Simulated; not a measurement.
CrCuO2: convergence with xc grid

CrCuO2:

```
CELL_PARAMETERS angstrom
1.48670 0.85835 5.70000
-1.48670 0.85835 5.70000
0.00000 -1.71669 5.70000
ATOMIC_POSITIONS crystal
Cu 0.98627 0.00345 0.01315
Cr 0.50832 0.49735 0.49139
O 0.89253 0.89678 0.88614
O 0.10497 0.11675 0.09947
```

The cell isn't the ideal one: atoms moved at random, drawn with an rms of 0.05 Å.

| Quantity | Value |
| --- | --- |
| Program | unnamed code |
| Task | convergence study |
| Functional | PBE |
| Potentials or basis | all-electron LAPW, scalar-relativistic |
| Cutoff | 512 eV (chosen from the basis error) |
| Basis error allowed | 0.001 eV/atom |
| k mesh | 6 × 6 × 6 |
| Occupations | fermi-dirac, width 0.05 eV |
| Spin | collinear spin, ferromagnetic start |
| Starting moments | [0.6, 3.0, 0.0, 0.0] μB |

These are the settings of the first run; the series varies xc grid, with any setting tied to it.

Hardware: 4 threads of Arm Neoverse V1, on a shared host.

| xc grid | energy less the tightest run, at zero smearing (meV/atom) | SCF cycles | CPU time (s) | peak memory (GiB) |
| --- | --- | --- | --- | --- |
| 1 | 0.00 | 12 | 480 | 1.3 |
| 2 | 0.00 | 12 | 480 | 1.3 |
| 3 | 0.00 | 12 | 500 | 1.3 |
| 4 | 0.00 | 12 | 510 | 1.3 |

Against the tightest run, the energy stays within 1 meV/atom from 1 on. The tightest run that finished is the yardstick and may itself not be fully converged.

Caveat, for the tightest run too: only a ferromagnetic start was run, and an antiferromagnetic order may lie lower in energy.
